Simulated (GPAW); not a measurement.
# Pt (Fm-3m) in GPAW: notebook

One crystal, Pt, is run at these levels: RPBE+D4, revPBE+D3(BJ); tasks: relaxation of cell and atoms.

Everything below comes from runs of GPAW 26.7.0. Logs are shortened: lines on timing, memory, paths and dates and some standing lists are left out, and cuts for length are marked. The log counts tension as positive stress, the text compression.

## 1. The crystal as given

Symmetry: Fm-3m, No. 225, cubic system. Conventional cell: a = 3.922 Å, b = 3.922 Å, c = 3.922 Å, α = 90.00°, β = 90.00°, γ = 90.00°. Around Pt (site symmetry m-3m) lie 12 Pt at 2.77 Å.

## 2. Relaxation of cell and atoms, RPBE+D4, target pressure 10 GPa, at which the enthalpy is minimised

File run.py:

```python
from ase import Atoms
from ase.calculators.mixing import SumCalculator
from ase.filters import FrechetCellFilter
from ase.io import write
from ase.optimize import FIRE
from ase.units import GPa
from dftd4.ase import DFTD4
from gpaw import GPAW, PW

atoms = Atoms(['Pt'],
              cell=[[0.0, 1.9609, 1.9609],
                    [1.9609, 0.0, 1.9609],
                    [1.9609, 1.9609, 0.0]],
              scaled_positions=[[0.0, 0.0, 0.0]],
              pbc=True)

calc = GPAW(mode=PW(600),
            xc='RPBE',
            kpts={'size': (12, 12, 12), 'gamma': True},
            occupations={'name': 'fermi-dirac', 'width': 0.05},
            nbands=17,
            convergence={'density': 1e-05, 'forces': 0.0001},
            maxiter=150,
            txt='gpaw.txt')
atoms.calc = SumCalculator([calc, DFTD4(method='rpbe')])
opt = FIRE(FrechetCellFilter(atoms, scalar_pressure=10 * GPa), trajectory='relax.traj', logfile='-')
done = opt.run(fmax=0.05, steps=100)
calc.write('gs.gpw')
write('result.traj', atoms)
print('Converged:', done)
print('Cell:', atoms.cell.cellpar().round(4))
print('Volume:', round(atoms.get_volume(), 4))
print(atoms.get_scaled_positions().round(5))
```

Potentials or basis: the program's PAW data sets (release 1.2.1) made for this functional, pw.

Command:

```
$ OMP_NUM_THREADS=1 python run.py
```

gpaw.txt:

```text
__  _  _
 | _ |_)|_||  |
 |__||  | ||/\| - 26.7.0

Input parameters:
  mode=PW(ecut=600.0),
  convergence={'density': 1e-05, 'forces': 0.0001},
  kpts=MonkhorstPack(size=(12, 12, 12), gamma=True),
  maxiter=150,
  nbands=17,
  occupations=Occupations(name='fermi-dirac', width=0.05),
  xc=XC(name='RPBE')

Diagonalizing LCAO Hamiltonian
Converting LCAO to pw mode

       Pt

Atoms  # Å, Bohr magnetons
|   | symbol |        x |        y |        z |    initial magnetic moments |
|---|--------|----------|----------|----------|-----------------------------|
| 0 |     Pt | 0.000000 | 0.000000 | 0.000000 | ( 0.0000,  0.0000,  0.0000) |

Unit cell  # Å
| periodic |        x |        y |        z |  lengths |    angles |
|----------|----------|----------|----------|----------|-----------|
|      yes | 0.000000 | 1.960900 | 1.960900 | 2.773131 | 60.000000 |
|      yes | 1.960900 | 0.000000 | 1.960900 | 2.773131 | 60.000000 |
|      yes | 1.960900 | 1.960900 | 0.000000 | 2.773131 | 60.000000 |

Number of symmetries: 48
Symmetry operations  # r_c * U_cc + t_c -> r_c
|    | kind |            matrix            |
|----|------|------------------------------|
|  0 |  σ   |  1, 0, 0,  1, 0,-1,  1,-1, 0 |
|  1 |  C2  |  1, 0, 0,  1,-1, 0,  1, 0,-1 |
|  2 |  E   |  1, 0, 0,  0, 1, 0,  0, 0, 1 |
|  3 |  σ   |  1, 0, 0,  0, 0, 1,  0, 1, 0 |
|  4 |  C4  |  1, 0,-1,  1, 0, 0,  1,-1, 0 |
|  5 |  S6  |  1, 0,-1,  1,-1, 0,  1, 0, 0 |
|  6 |  σ   |  1, 0,-1,  0, 1,-1,  0, 0,-1 |
|  7 |  C3  |  1, 0,-1,  0, 0,-1,  0, 1,-1 |
|  8 |  S6  |  1,-1, 0,  1, 0, 0,  1, 0,-1 |
[... 205 lines left out ...]
Stress tensor  # eV/Ang^3
|         x |         y |         z |
|-----------|-----------|-----------|
| -0.090671 |  0.000000 | -0.000000 |
|  0.000000 | -0.090671 |  0.000000 |
| -0.000000 |  0.000000 | -0.090671 |

Forces  # eV/Ang
|        x |       y |        z |
|----------|---------|----------|
| -0.00000 | 0.00000 | -0.00000 |  # Pt   0

Interpolating wave functions to new cell

       Pt

Atoms  # Å, Bohr magnetons
|   | symbol |         x |         y |         z |    initial magnetic moments |
|---|--------|-----------|-----------|-----------|-----------------------------|
| 0 |     Pt | -0.000000 | -0.000000 | -0.000000 | ( 0.0000,  0.0000,  0.0000) |

Unit cell  # Å
| periodic |        x |         y |         z |  lengths |    angles |
|----------|----------|-----------|-----------|----------|-----------|
|      yes | 0.000000 |  1.942506 |  1.942506 | 2.747118 | 60.000000 |
|      yes | 1.942506 | -0.000000 |  1.942506 | 2.747118 | 60.000000 |
|      yes | 1.942506 |  1.942506 | -0.000000 | 2.747118 | 60.000000 |

Number of symmetries: 48
Symmetry operations  # r_c * U_cc + t_c -> r_c
|    | kind |            matrix            |
[... 241 lines left out ...]

Number of symmetries: 48
Symmetry operations  # r_c * U_cc + t_c -> r_c
|    | kind |            matrix            |
|----|------|------------------------------|
|  0 |  σ   |  1, 0, 0,  1, 0,-1,  1,-1, 0 |
|  1 |  C2  |  1, 0, 0,  1,-1, 0,  1, 0,-1 |
|  2 |  E   |  1, 0, 0,  0, 1, 0,  0, 0, 1 |
|  3 |  σ   |  1, 0, 0,  0, 0, 1,  0, 1, 0 |
|  4 |  C4  |  1, 0,-1,  1, 0, 0,  1,-1, 0 |
|  5 |  S6  |  1, 0,-1,  1,-1, 0,  1, 0, 0 |
|  6 |  σ   |  1, 0,-1,  0, 1,-1,  0, 0,-1 |
|  7 |  C3  |  1, 0,-1,  0, 0,-1,  0, 1,-1 |
|  8 |  S6  |  1,-1, 0,  1, 0, 0,  1, 0,-1 |
[... 220 lines left out ...]
Atoms  # Å, Bohr magnetons
|   | symbol |         x |         y |         z |    initial magnetic moments |
|---|--------|-----------|-----------|-----------|-----------------------------|
| 0 |     Pt | -0.000000 | -0.000000 | -0.000000 | ( 0.0000,  0.0000,  0.0000) |

Unit cell  # Å
| periodic |        x |         y |        z |  lengths |    angles |
|----------|----------|-----------|----------|----------|-----------|
|      yes | 0.000000 |  1.925688 | 1.925688 | 2.723334 | 60.000000 |
|      yes | 1.925688 | -0.000000 | 1.925688 | 2.723334 | 60.000000 |
|      yes | 1.925688 |  1.925688 | 0.000000 | 2.723334 | 60.000000 |

Number of symmetries: 48
Symmetry operations  # r_c * U_cc + t_c -> r_c
|    | kind |            matrix            |
|----|------|------------------------------|
|  0 |  σ   |  1, 0, 0,  1, 0,-1,  1,-1, 0 |
|  1 |  C2  |  1, 0, 0,  1,-1, 0,  1, 0,-1 |
|  2 |  E   |  1, 0, 0,  0, 1, 0,  0, 0, 1 |
|  3 |  σ   |  1, 0, 0,  0, 0, 1,  0, 1, 0 |
|  4 |  C4  |  1, 0,-1,  1, 0, 0,  1,-1, 0 |
|  5 |  S6  |  1, 0,-1,  1,-1, 0,  1, 0, 0 |
|  6 |  σ   |  1, 0,-1,  0, 1,-1,  0, 0,-1 |
|  7 |  C3  |  1, 0,-1,  0, 0,-1,  0, 1,-1 |
|  8 |  S6  |  1,-1, 0,  1, 0, 0,  1, 0,-1 |
[... 149 lines left out ...]
SCF iterations
|iter     | |      energy | eigst |  dens |force |
|---------|-|-------------|-------|-------|------|
|iter:   1| |   -5.644360 | -2.74 |       |      |
|iter:   2| |   -5.644020 | -6.04 | -2.40 |      |
|iter:   3| |   -5.642793c| -4.86 | -2.45 |      |
|iter:   4| |   -5.642831c| -5.85 | -3.30 |      |
|iter:   5| |   -5.642853c| -5.65 | -3.62 |      |
|iter:   6| |   -5.642853c| -8.18c| -4.62 |      |
|iter:   7| |   -5.642854c| -8.25c| -4.90 |      |
|iter:   8| |   -5.642854c| -9.82c| -6.48c|      |
|iter:   9| |   -5.642854c|-10.33c| -6.76c|-24.83c|

Converged in 9 steps
Energy contributions relative to reference atoms: (reference = -500389.731568)

Energy contributions:
  Kinetic:           4.263948
  Coulomb:          -4.671435
  Zero:             -0.542953
  External:          0.000000
  Xc:               -4.685089
  Entropy:          -0.014648
  Spinorbit:         0.000000
  ----------------------------
  Free energy:      -5.650177
  Extrapolated:     -5.642854
[... 28 lines left out ...]
Stress tensor  # eV/Ang^3
|         x |         y |         z |
|-----------|-----------|-----------|
| -0.209319 | -0.000000 | -0.000000 |
| -0.000000 | -0.209319 | -0.000000 |
| -0.000000 | -0.000000 | -0.209319 |

Forces  # eV/Ang
|       x |        y |        z |
|---------|----------|----------|
| 0.00000 | -0.00000 | -0.00000 |  # Pt   0

Interpolating wave functions to new cell

       Pt
[... 475 lines left out ...]
Stress tensor  # eV/Ang^3
|         x |         y |         z |
|-----------|-----------|-----------|
| -0.150486 |  0.000000 | -0.000000 |
|  0.000000 | -0.150486 | -0.000000 |
| -0.000000 | -0.000000 | -0.150486 |

Forces  # eV/Ang
|        x |        y |        z |
|----------|----------|----------|
| -0.00000 | -0.00000 | -0.00000 |  # Pt   0

Interpolating wave functions to new cell

       Pt
[... 714 lines left out ...]
Stress tensor  # eV/Ang^3
|         x |         y |         z |
|-----------|-----------|-----------|
| -0.153248 | -0.000000 | -0.000000 |
| -0.000000 | -0.153248 |  0.000000 |
| -0.000000 |  0.000000 | -0.153248 |

Forces  # eV/Ang
|       x |        y |        z |
|---------|----------|----------|
| 0.00000 | -0.00000 | -0.00000 |  # Pt   0

Interpolating wave functions to new cell

       Pt
[... 478 lines left out ...]
Forces  # eV/Ang
|       x |       y |       z |
|---------|---------|---------|
| 0.00000 | 0.00000 | 0.00000 |  # Pt   0

# Writing to gs.gpw (mode='')
```

Run time: 1.8 min. Hardware: 1 thread of Arm Neoverse V1, shared host; peak memory 0.23 GiB.

Results:

```
Free energy                                            : -7.2163 eV
Relaxed volume                                         : 14.60 Å³/atom
Relaxed cell                                           : a = 2.744 Å, b = 2.744 Å, c = 2.744 Å, α = 60.00°, β = 60.00°, γ = 60.00°
Space group after relaxing (to 0.05 Å)                 : Fm-3m (No. 225)
Energy change on relaxing (the enthalpy is what falls) : +13.7 meV/atom
Ionic steps                                            : 11
Pressure after relaxing                                : 9.7 GPa
Band gap on the k mesh                                 : none (metal or under the smearing width)
Dispersion energy per atom                             : -1.507 eV
```

The path:
| step | energy change (eV) | largest force (eV/Å) | pressure (GPa) | volume (Å³) |
| --- | --- | --- | --- | --- |
| 1 | 0.0000 | 0.0000 | -0.01 | 15.08 |
| 2 | 0.0106 | 0.0000 | 8.42 | 14.66 |
| 3 | 0.0514 | 0.0000 | 19.82 | 14.19 |
| 4 | 0.0406 | 0.0000 | 17.39 | 14.28 |
| 5 | 0.0249 | 0.0000 | 13.30 | 14.45 |
| 6 | 0.0113 | 0.0000 | 8.72 | 14.65 |
| 7 | 0.0115 | 0.0000 | 8.79 | 14.64 |
| 8 | 0.0118 | 0.0000 | 8.93 | 14.64 |
| 9 | 0.0123 | 0.0000 | 9.13 | 14.63 |
| 10 | 0.0130 | 0.0000 | 9.38 | 14.62 |
| 11 | 0.0137 | 0.0000 | 9.66 | 14.60 |

Final structure:
```yaml
crystal:
  lattice:
    - [0.00000, 1.94004, 1.94004]
    - [1.94004, 0.00000, 1.94004]
    - [1.94004, 1.94004, 0.00000]
  atoms:
    - { symbol: Pt, position: [0.00000, 0.00000, 0.00000] }
```

Caveat: the real-space grid changes only in steps as the cell moves; pairwise dispersion overbinds metals, which lowers pressure and volume.

## 3. Relaxation of cell and atoms, revPBE+D3(BJ), target pressure 1 GPa, at which the enthalpy is minimised

File run.py:

```python
from ase.calculators.mixing import SumCalculator
from ase.filters import FrechetCellFilter
from ase.io import read, write
from ase.optimize import BFGS
from ase.units import GPa
from dftd3.ase import DFTD3
from gpaw import GPAW, PW

atoms = read('Pt.xyz')

calc = GPAW(mode=PW(600),
            xc='revPBE',
            kpts={'size': (12, 12, 12), 'gamma': True},
            occupations={'name': 'fermi-dirac', 'width': 0.05},
            nbands=17,
            convergence={'density': 1e-05, 'forces': 0.0001},
            maxiter=150,
            txt='gpaw.txt')
atoms.calc = SumCalculator([calc, DFTD3(method='revpbe', damping='d3bj')])
opt = BFGS(FrechetCellFilter(atoms, scalar_pressure=1 * GPa), trajectory='relax.traj', logfile='-')
done = opt.run(fmax=0.02, steps=60)
calc.write('gs.gpw')
write('result.traj', atoms)
print('Converged:', done)
print('Cell:', atoms.cell.cellpar().round(4))
print('Volume:', round(atoms.get_volume(), 4))
print(atoms.get_scaled_positions().round(5))
```

File Pt.xyz:

```xyz
1
Lattice="0.0000000000 1.9609000000 1.9609000000 1.9609000000 0.0000000000 1.9609000000 1.9609000000 1.9609000000 0.0000000000" Properties=species:S:1:pos:R:3 pbc="T T T"
Pt     0.0000000000      0.0000000000      0.0000000000
```

Potentials or basis: the program's PAW data sets (release 1.2.1) made for this functional, pw.

Command:

```
$ OMP_NUM_THREADS=1 python run.py
```

gpaw.txt:

```text
__  _  _
 | _ |_)|_||  |
 |__||  | ||/\| - 26.7.0

Input parameters:
  mode=PW(ecut=600.0),
  convergence={'density': 1e-05, 'forces': 0.0001},
  kpts=MonkhorstPack(size=(12, 12, 12), gamma=True),
  maxiter=150,
  nbands=17,
  occupations=Occupations(name='fermi-dirac', width=0.05),
  xc=XC(name='revPBE')

Diagonalizing LCAO Hamiltonian
Converting LCAO to pw mode

       Pt

Atoms  # Å, Bohr magnetons
|   | symbol |        x |        y |        z |    initial magnetic moments |
|---|--------|----------|----------|----------|-----------------------------|
| 0 |     Pt | 0.000000 | 0.000000 | 0.000000 | ( 0.0000,  0.0000,  0.0000) |

Unit cell  # Å
| periodic |        x |        y |        z |  lengths |    angles |
|----------|----------|----------|----------|----------|-----------|
|      yes | 0.000000 | 1.960900 | 1.960900 | 2.773131 | 60.000000 |
|      yes | 1.960900 | 0.000000 | 1.960900 | 2.773131 | 60.000000 |
|      yes | 1.960900 | 1.960900 | 0.000000 | 2.773131 | 60.000000 |

Number of symmetries: 48
Symmetry operations  # r_c * U_cc + t_c -> r_c
|    | kind |            matrix            |
|----|------|------------------------------|
|  0 |  σ   |  1, 0, 0,  1, 0,-1,  1,-1, 0 |
|  1 |  C2  |  1, 0, 0,  1,-1, 0,  1, 0,-1 |
|  2 |  E   |  1, 0, 0,  0, 1, 0,  0, 0, 1 |
|  3 |  σ   |  1, 0, 0,  0, 0, 1,  0, 1, 0 |
|  4 |  C4  |  1, 0,-1,  1, 0, 0,  1,-1, 0 |
|  5 |  S6  |  1, 0,-1,  1,-1, 0,  1, 0, 0 |
|  6 |  σ   |  1, 0,-1,  0, 1,-1,  0, 0,-1 |
|  7 |  C3  |  1, 0,-1,  0, 0,-1,  0, 1,-1 |
|  8 |  S6  |  1,-1, 0,  1, 0, 0,  1, 0,-1 |
[... 149 lines left out ...]
SCF iterations
|iter     | |      energy | eigst |  dens |force |
|---------|-|-------------|-------|-------|------|
|iter:   1| |   -6.271755 | +0.07 |       |      |
|iter:   2| |   -6.192386 | -2.96 | -1.21 |      |
|iter:   3| |   -5.887375 | -2.28 | -1.25 |      |
|iter:   4| |   -5.887270 | -3.66 | -2.27 |      |
|iter:   5| |   -5.888326c| -3.37 | -2.51 |      |
|iter:   6| |   -5.888336c| -5.83 | -3.53 |      |
|iter:   7| |   -5.888340c| -6.01 | -3.75 |      |
|iter:   8| |   -5.888340c| -7.88c| -4.81 |      |
|iter:   9| |   -5.888340c| -7.71c| -5.30c|      |
|iter:  10| |   -5.888340c| -8.57c| -6.70c|-23.59c|

Converged in 10 steps
[... 66 lines left out ...]
|      yes | 1.949862 | 0.000000 | 1.949862 | 2.757521 | 60.000000 |
|      yes | 1.949862 | 1.949862 | 0.000000 | 2.757521 | 60.000000 |

Number of symmetries: 48
Symmetry operations  # r_c * U_cc + t_c -> r_c
|    | kind |            matrix            |
|----|------|------------------------------|
|  0 |  σ   |  1, 0, 0,  1, 0,-1,  1,-1, 0 |
|  1 |  C2  |  1, 0, 0,  1,-1, 0,  1, 0,-1 |
|  2 |  E   |  1, 0, 0,  0, 1, 0,  0, 0, 1 |
|  3 |  σ   |  1, 0, 0,  0, 0, 1,  0, 1, 0 |
|  4 |  C4  |  1, 0,-1,  1, 0, 0,  1,-1, 0 |
|  5 |  S6  |  1, 0,-1,  1,-1, 0,  1, 0, 0 |
|  6 |  σ   |  1, 0,-1,  0, 1,-1,  0, 0,-1 |
|  7 |  C3  |  1, 0,-1,  0, 0,-1,  0, 1,-1 |
|  8 |  S6  |  1,-1, 0,  1, 0, 0,  1, 0,-1 |
[... 149 lines left out ...]
SCF iterations
|iter     | |      energy | eigst |  dens |force |
|---------|-|-------------|-------|-------|------|
|iter:   1| |   -5.873937 | -1.96 |       |      |
|iter:   2| |   -5.871409 | -5.23 | -1.96 |      |
|iter:   3| |   -5.862888 | -4.01 | -2.02 |      |
|iter:   4| |   -5.863202 | -5.03 | -2.87 |      |
|iter:   5| |   -5.863394c| -4.80 | -3.19 |      |
|iter:   6| |   -5.863394c| -7.27 | -4.13 |      |
|iter:   7| |   -5.863394c| -7.43c| -4.45 |      |
|iter:   8| |   -5.863394c| -8.86c| -6.07c|      |
|iter:   9| |   -5.863394c| -9.37c| -6.34c|-24.69c|

Converged in 9 steps
Energy contributions relative to reference atoms: (reference = -500385.649518)
[... 40 lines left out ...]
Stress tensor  # eV/Ang^3
|         x |         y |         z |
|-----------|-----------|-----------|
| -0.115773 | -0.000000 |  0.000000 |
| -0.000000 | -0.115773 |  0.000000 |
|  0.000000 |  0.000000 | -0.115773 |

Forces  # eV/Ang
|        x |        y |        z |
|----------|----------|----------|
| -0.00000 | -0.00000 | -0.00000 |  # Pt   0

Interpolating wave functions to new cell

       Pt

Atoms  # Å, Bohr magnetons
|   | symbol |         x |         y |        z |    initial magnetic moments |
|---|--------|-----------|-----------|----------|-----------------------------|
| 0 |     Pt | -0.000000 | -0.000000 | 0.000000 | ( 0.0000,  0.0000,  0.0000) |

Unit cell  # Å
| periodic |        x |        y |         z |  lengths |    angles |
|----------|----------|----------|-----------|----------|-----------|
|      yes | 0.000000 | 1.951174 |  1.951174 | 2.759377 | 60.000000 |
|      yes | 1.951174 | 0.000000 |  1.951174 | 2.759377 | 60.000000 |
|      yes | 1.951174 | 1.951174 | -0.000000 | 2.759377 | 60.000000 |

Number of symmetries: 48
Symmetry operations  # r_c * U_cc + t_c -> r_c
|    | kind |            matrix            |
|----|------|------------------------------|
|  0 |  σ   |  1, 0, 0,  1, 0,-1,  1,-1, 0 |
|  1 |  C2  |  1, 0, 0,  1,-1, 0,  1, 0,-1 |
|  2 |  E   |  1, 0, 0,  0, 1, 0,  0, 0, 1 |
|  3 |  σ   |  1, 0, 0,  0, 0, 1,  0, 1, 0 |
|  4 |  C4  |  1, 0,-1,  1, 0, 0,  1,-1, 0 |
|  5 |  S6  |  1, 0,-1,  1,-1, 0,  1, 0, 0 |
|  6 |  σ   |  1, 0,-1,  0, 1,-1,  0, 0,-1 |
|  7 |  C3  |  1, 0,-1,  0, 0,-1,  0, 1,-1 |
|  8 |  S6  |  1,-1, 0,  1, 0, 0,  1, 0,-1 |
[... 202 lines left out ...]
Stress tensor  # eV/Ang^3
|         x |         y |         z |
|-----------|-----------|-----------|
| -0.111648 |  0.000000 | -0.000000 |
|  0.000000 | -0.111648 | -0.000000 |
| -0.000000 | -0.000000 | -0.111648 |

Forces  # eV/Ang
|       x |       y |       z |
|---------|---------|---------|
| 0.00000 | 0.00000 | 0.00000 |  # Pt   0

# Writing to gs.gpw (mode='')
```

It took 30 s on 1 thread of Arm Neoverse V1, shared host; peak memory 0.17 GiB.

What came out:

- Free energy: -7.3670 eV
- Relaxed volume: 14.86 Å³/atom
- Relaxed cell: a = 2.759 Å, b = 2.759 Å, c = 2.759 Å, α = 60.00°, β = 60.00°, γ = 60.00°
- Space group after relaxing (to 0.05 Å): Fm-3m (No. 225)
- Energy change on relaxing (the enthalpy is what falls): -1.7 meV/atom
- Ionic steps: 3
- Pressure after relaxing: 1.0 GPa
- Band gap on the k mesh: none (metal or under the smearing width)
- Dispersion energy per atom: -1.493 eV

The path:
| step | energy change (eV) | largest force (eV/Å) | pressure (GPa) | volume (Å³) |
| --- | --- | --- | --- | --- |
| 1 | 0.0000 | 0.0000 | -3.20 | 15.08 |
| 2 | -0.0014 | 0.0000 | 1.58 | 14.83 |
| 3 | -0.0017 | 0.0000 | 0.99 | 14.86 |

Final structure:
```
Pt
1.0
     0.00000    1.95117    1.95117
     1.95117    0.00000    1.95117
     1.95117    1.95117    0.00000
Pt
1
Direct
  0.00000 0.00000 0.00000
```

Caveat: the real-space grid changes only in steps as the cell moves; pairwise dispersion overbinds metals, which lowers pressure and volume.
